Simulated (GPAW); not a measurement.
GeSe in GPAW: convergence with empty bands an atom in the response

Crystal: GeSe.

```
Se Ge
1.0
    10.79000    0.00000    0.00000
     0.00000    3.82000    0.00000
     0.00000    0.00000    4.38000
Se Ge
4 4
Cartesian
  1.5969 0.9550 2.2031
  3.7981 2.8650 0.0131
  9.1931 2.8650 2.1769
  6.9919 0.9550 4.3669
  9.4844 0.9550 0.4643
  6.7006 2.8650 2.6543
  1.3056 2.8650 3.9157
  4.0894 0.9550 1.7257
```

- Program: GPAW 26.7.0
- Task: dielectric tensor
- Functional: PBE
- Potentials or basis: GPAW PAW data sets (gpaw-data 1.2.1)
- Cutoff: 500 eV
- Basis: pw
- k mesh: 2 × 6 × 5
- Occupations: fermi-dirac, width 0.001 eV
- Spin: no spin polarisation
- Maxiter: 150
- Response k mesh: 2 × 3 × 3
- Response ecut: 80 eV
- Response bands: 36
- Kernels: ["RPA"]
- Coarser k mesh: 2 × 3 × 3

These are the settings of the first run; the series varies empty bands an atom in the response, with any setting tied to it.

Hardware: 1 thread of Arm Neoverse V1, with other jobs on the host.

Task: The values tried are 2, 3, 5, 8, 12, 18, 26, loosest first. From which on does the dielectric constant stay within 0.05 of the tightest run that finished?

Result: From 12 on.

```tsv
empty bands an atom in the response	dielectric constant	SCF cycles	CPU time (s)	peak memory (GiB)
2	21.278	13	140	0.51
3	21.457	13	160	0.52
5	21.552	13	190	0.55
8	21.614	13	240	0.58
12	21.655	13	340	0.64
18	21.683	13	710	0.72
26	21.701	13	1300	0.82
```

The tightest run that finished is the yardstick and may itself not be fully converged.

Caveat, for the tightest run too: the k mesh is coarse (spacing up to 0.55 Å⁻¹), so the values aren't converged; the long-wavelength limit can be off by a per cent or two.
